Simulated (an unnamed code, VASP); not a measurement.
This is a calculation of Sr3SnO for VASP 6.6.1.

INCAR

```
PREC     = Accurate       # precision mode
ENCUT    = 600            # plane-wave cutoff, eV
EDIFF    = 1E-6           # SCF threshold, eV
ISMEAR   = -1             # smearing method
SIGMA    = 0.05           # smearing width, eV
LREAL    = F              # projectors in reciprocal space
LASPH    = T              # aspherical terms in the spheres
NELM     = 80             # most SCF steps
ALGO     = Normal         # electronic algorithm
ISIF     = 3              # what is computed and relaxed
LWAVE    = F              # write WAVECAR
LCHARG   = F              # write CHGCAR
GGA      = PE             # functional
IVDW     = 13             # dispersion correction
IBRION   = 2              # ionic algorithm
NSW      = 60             # ionic steps
EDIFFG   = -0.01          # ionic threshold
```

KPOINTS

```
Automatic mesh
0
Gamma
  5 5 5
```

The input POSCAR:

```
Sr3SnO
1.0
    5.1200000000      0.0000000000      0.0000000000
    0.0000000000      5.1200000000      0.0000000000
    0.0000000000      0.0000000000      5.1200000000
Sn Sr O
1 3 1
Direct
    0.0000000000      0.0000000000      0.0000000000
    0.5000000000      0.5000000000      0.0000000000
    0.5000000000      0.0000000000      0.5000000000
    0.0000000000      0.5000000000      0.5000000000
    0.5000000000      0.5000000000      0.5000000000
```

Potentials or basis: VASP PAW PBE potentials, release 64 (Sn_d, Sr_sv, O).

Launch:

```sh
$ cat potpaw_PBE.64/Sn_d/POTCAR potpaw_PBE.64/Sr_sv/POTCAR potpaw_PBE.64/O/POTCAR > POTCAR
$ mpirun -np 1 vasp_std > vasp.out
```

**Question.** Translate it to the unnamed code. Potentials there: unnamed-code PAW.

**Answer.** As run (the cutoff follows the program's own potentials):

Contents of input.yaml:

```yaml
crystal:
  lattice:
    - [5.12, 0.0, 0.0]
    - [0.0, 5.12, 0.0]
    - [0.0, 0.0, 5.12]
  atoms:
    - { symbol: Sn, position: [0.0, 0.0, 0.0] }
    - { symbol: Sr, position: [0.5, 0.5, 0.0] }
    - { symbol: Sr, position: [0.5, 0.0, 0.5] }
    - { symbol: Sr, position: [0.0, 0.5, 0.5] }
    - { symbol: O, position: [0.5, 0.5, 0.5] }
hamiltonian:
  xc: pbe
  pseudopotentials: { kind: paw }
  dispersion: d4
kpoints:
  mp_grid: { grid: [5, 5, 5] }
scf:
  occupations: { method: fermi_dirac, width: 0.05 }
output:
  forces: true
  stress: true
relax:
  f_tol: 0.01
  max_steps: 40
  cell: { stress_tol: 0.05 }
```

Potentials or basis: unnamed-code PAW.

Command:

```sh
$ dft run input.yaml --threads 2 --pin off --max-ram 5120MiB --backend cpu --events-out ev --progress --plain --runs-dir out
```

Both were run:

|  | VASP | unnamed code | unnamed code less VASP |
| --- | --- | --- | --- |
| relaxed volume (Å³/atom) | 27.10 | 26.99 | -0.110 |
| relaxed cell length with the largest relative difference (Å) | 5.137 | 5.130 | -0.0070 |

Caveats: pairwise dispersion overbinds metals, which lowers pressure and volume (VASP); the plane-wave basis is chosen anew once the cell has moved, so the energies of steps on either side of that aren't comparable (unnamed code). Zero-point motion and thermal expansion aren't in these numbers.

Time and hardware:

|  | VASP | unnamed code |
| --- | --- | --- |
| wall time | not given | 5.3 s |
| run on | 1 core | 2 threads |
| processor | Intel Xeon Platinum 8488C (Sapphire Rapids) | Arm Neoverse V1 |
| launch command | `mpirun -np 1 vasp_std > vasp.out` | `dft run input.yaml --threads 2 --pin off --max-ram 5120MiB --backend cpu --events-out ev --progress --plain --runs-dir out` |

Each run was timed once on a host shared with other jobs, which can slow it. The unnamed code's time covers its whole relaxation, of 4 steps. The unnamed code was a development build. These times show the scale of the cost.
